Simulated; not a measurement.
# Th₃Sb₄: field gradients at two levels of theory

Cell: an entry of the Crystallography Open Database (COD) whose atoms were relaxed with PBE, the cell held.

```cif
data_Th3Sb4
_symmetry_space_group_name_H-M 'I-43d'
_symmetry_Int_Tables_number 220
_cell_length_a 9.3720
_cell_length_b 9.3720
_cell_length_c 9.3720
_cell_angle_alpha 90.000
_cell_angle_beta 90.000
_cell_angle_gamma 90.000
loop_
_atom_site_label
_atom_site_type_symbol
_atom_site_symmetry_multiplicity
_atom_site_Wyckoff_symbol
_atom_site_fract_x
_atom_site_fract_y
_atom_site_fract_z
Th Th 12 a 0.3750 0.0000 0.2500
Sb Sb 16 c 0.0799 0.0799 0.0799
```

One atom of each set is listed; the run and its k-mesh use a cell of 14 atoms with edges of 8.12, 8.12, 8.12 Å.

First run. All values are calculated (DFT, PBE, plane waves and PAW, scalar-relativistic, 420 eV cutoff, Γ-centred 5×5×5 k-points, Fermi–Dirac smearing 0.05 eV), not measured.

| site | V_zz (10²¹ V/m²) | η |
| --- | --- | --- |
| Th | 1.45 | 0.00 |
| Sb | -3.60 | 0.00 |

Second run. The same atoms and settings, except that spin–orbit coupling is included (fully relativistic PAW files).

(1) What does the second run give?

Results:

(1) 

```
site   V_zz     η  change of V_zz
  Th   1.95  0.00           +0.50
  Sb  -3.45  0.00           +0.15
```

The largest change of V_zz is on Th, from 1.45 to 1.95. In per cent, |V_zz| changes by -4 on Sb (all sites that start above 2).

With no gap above 0.1 eV, as in a metal, the gradients converge slowly in k; expect changes of a tenth or more on a denser mesh. With these PAW files V_zz is typically within 2 to 3 % of all-electron values, but misses above 10 % occur on Sb. Semilocal functionals make gaps too small and can close them, so the real compound need not be a metal.

Of two timed runs behind this (inputs of 14 atoms), the shorter took 3.3 min of wall time and the longer 16 min, on one thread of Arm Neoverse V2. Launch command: `dft run input.yaml --threads 1 --pin off --max-ram 3072MiB --backend cpu --events-out ev --progress --plain --runs-dir out`. The hosts were shared, and the program was a development build.
